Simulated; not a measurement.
Set up this calculation, as the native input.

```
Task                : relaxation of cell and atoms
Functional          : r2SCAN
Potentials or basis : built-in PAW
Cutoff              : 500 eV (not typed: the program's choice for these potentials)
k mesh              : 8 × 8 × 4
Occupations         : fermi-dirac, width 0.05 eV
Spin                : no spin polarisation
```

Crystal: NbTe2.

```xyz
3
Lattice="3.7205 0.0000 0.0000 -1.8602 3.2220 0.0000 0.0000 0.0000 7.1483" Properties=species:S:1:pos:R:3 pbc="T T T"
Te    0.0000    2.1480    1.8183
Te    1.8602    1.0740    5.3300
Nb    0.0000    0.0000    0.0000
```

Measurements of this composition are mostly on another form, of space group No. 12.

The input as run:

input.yaml

```yaml
crystal:
  lattice:
    - [3.7204640793, 0.0, 0.0]
    - [-1.8602320396, 3.2220164065, 0.0]
    - [0.0, 0.0, 7.1482664684]
  atoms:
    - { symbol: Te, position: [0.3333333333, 0.6666666667, 0.25436777] }
    - { symbol: Te, position: [0.6666666667, 0.3333333333, 0.74563223] }
    - { symbol: Nb, position: [0.0, 0.0, 0.0] }
hamiltonian:
  xc: r2scan
  pseudopotentials: { kind: paw }
kpoints:
  mp_grid: { grid: [8, 8, 4] }
scf:
  occupations: { method: fermi_dirac, width: 0.05 }
output:
  forces: true
  stress: true
  eigenvalues: true
relax:
  f_tol: 0.01
  max_steps: 40
  cell: { stress_tol: 0.05 }
```

Potentials or basis: built-in PAW.

The run is started by

```console
$ dft run input.yaml --threads 2 --pin off --max-ram 5632MiB --backend cpu --events-out ev --progress --plain --runs-dir out
```

It gave:

```
Relaxed volume                         : 28.19 Å³/atom
Relaxed cell                           : a = 3.711 Å, b = 3.711 Å, c = 7.091 Å, α = 90.00°, β = 90.00°, γ = 120.00°
Space group after relaxing (to 0.05 Å) : P-3m1 (No. 164)
Energy gained by relaxing              : 0.5 meV/atom
Ionic steps                            : 5
Pressure after relaxing                : 0.0 GPa
Largest force after relaxing           : 0.003 eV/Å
Band gap on the k mesh                 : none (metal or under the smearing width)
```

Caveat: the plane-wave basis is chosen anew once the cell has moved, so the energies of steps on either side of that aren't comparable; the PAW data sets come from PBE, with cores solved anew for the run's functional, which leaves a small shift of forces and pressure.

Wall time 38 s on 2 threads of Arm Neoverse V1 (shared host), peak memory 0.58 GiB.
